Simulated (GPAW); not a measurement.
**HfTe2: relaxation of cell and atoms with BLYP+D4**

HfTe2:

```
Hf Te
1.0
     3.99240    0.00000    0.00000
    -1.99620    3.45752    0.00000
     0.00000    0.00000    7.03236
Hf Te
1 2
Direct
  0.00000 0.00000 0.00000
  0.66667 0.33333 0.75270
  0.33333 0.66667 0.24730
```

The cell is a database's computed one.

```yaml
Program: GPAW 26.7.0
Task: relaxation of cell and atoms
Functional: BLYP
Dispersion: D4
Potentials_or_basis: PAW data sets generated in the run's folder for this functional
Cutoff: 600 eV
Basis: pw
k_mesh: 8 × 8 × 4
Occupations: fermi-dirac, width 0.05 eV
Spin: no spin polarisation
Eigensolver: davidson
Maxiter: 150
Optimizer: FIRE
Fmax: 0.02 eV/Å
Max_steps: 40
Convergence: density=1e-05 forces=0.0001
```

```json
{
 "Relaxed volume": "30.46 Å³/atom",
 "Relaxed cell": "a = 3.990 Å, b = 3.990 Å, c = 6.629 Å, α = 90.00°, β = 90.00°, γ = 120.00°",
 "Space group after relaxing (to 0.05 Å)": "P-3m1 (No. 164)",
 "Energy gained by relaxing": "14.8 meV/atom",
 "Ionic steps": "22",
 "Pressure after relaxing": "0.0 GPa",
 "Largest force after relaxing": "0.003 eV/Å",
 "Band gap on the k mesh": "none (metal or under the smearing width)",
 "Dispersion energy per atom": "-0.718 eV"
}
```

Forces in eV/Å, atoms in the order of the input:
```
Hf   0.000  0.000  0.000
Te   0.000  0.000 -0.003
Te   0.000  0.000  0.003
```

The path:
```
step  energy change (eV)  largest force (eV/Å)  pressure (GPa)  volume (Å³)
   1              0.0000                0.3361            0.17        97.07
   2             -0.0022                0.3007            0.03        97.11
   3             -0.0058                0.2372           -0.21        97.14
   4             -0.0096                0.1594           -0.49        97.13
   5             -0.0132                0.0859           -0.73        96.98
   6             -0.0170                0.0339           -0.85        96.63
   7             -0.0213                0.0125           -0.83        96.08
   8             -0.0266                0.0216           -0.65        95.33
   9             -0.0322                0.0585           -0.31        94.36
  10             -0.0368                0.1043            0.09        93.23
  11             -0.0402                0.1144            0.36        92.19
  12             -0.0432                0.0582            0.32        91.41
  13             -0.0439                0.0582            0.01        90.94
  14             -0.0439                0.0544            0.02        90.94
  15             -0.0440                0.0472            0.04        90.94
  16             -0.0441                0.0374            0.07        90.95
  17             -0.0442                0.0262            0.09        90.97
  18             -0.0443                0.0150            0.12        91.01
  19             -0.0443                0.0056            0.12        91.06
  20             -0.0444                0.0010            0.11        91.13
  21             -0.0445                0.0041            0.08        91.24
  22             -0.0445                0.0031            0.03        91.37
```

Final structure:
```xyz
3
Lattice="3.9895 0.0000 0.0000 -1.9948 3.4550 0.0000 -0.0001 0.0000 6.6287" Properties=species:S:1:pos:R:3 pbc="T T T"
Hf    0.0000    0.0000    0.0000
Te    1.9947    1.1517    4.8736
Te    0.0000    2.3034    1.7551
```

Levels at points of the mesh, in eV from the Fermi level:
| k point | band 10 | band 11 | band 12 | band 13 | band 14 | band 15 |
| --- | --- | --- | --- | --- | --- | --- |
| (0.00, 0.00, 0.00) | 0.15 | 0.24 | 0.24 | 0.80 | 0.81 | 0.81 |
| (0.00, 0.00, 0.50) | -2.19 | -0.04 | -0.04 | 0.79 | 0.79 | 1.32 |
| (0.50, 0.00, 0.00) | -2.61 | -2.21 | -1.47 | 0.08 | 2.19 | 2.26 |
| (0.50, 0.00, 0.50) | -2.49 | -1.12 | -0.99 | -0.11 | 2.18 | 2.27 |
| (0.50, 0.50, 0.00) | -2.61 | -2.21 | -1.47 | 0.08 | 2.19 | 2.26 |
| (0.50, 0.50, 0.50) | -2.49 | -1.12 | -0.99 | -0.11 | 2.18 | 2.27 |

Wall time 28 min on 1 thread of Intel(R) Xeon(R) Platinum 8175M CPU @ 2.50GHz (Skylake/Cascade Lake), with other jobs on the host, peak memory 0.66 GiB.

Caveat: the real-space grid changes only in steps as the cell moves. Spin-orbit coupling is left out, which matters for the levels of Hf, Te.
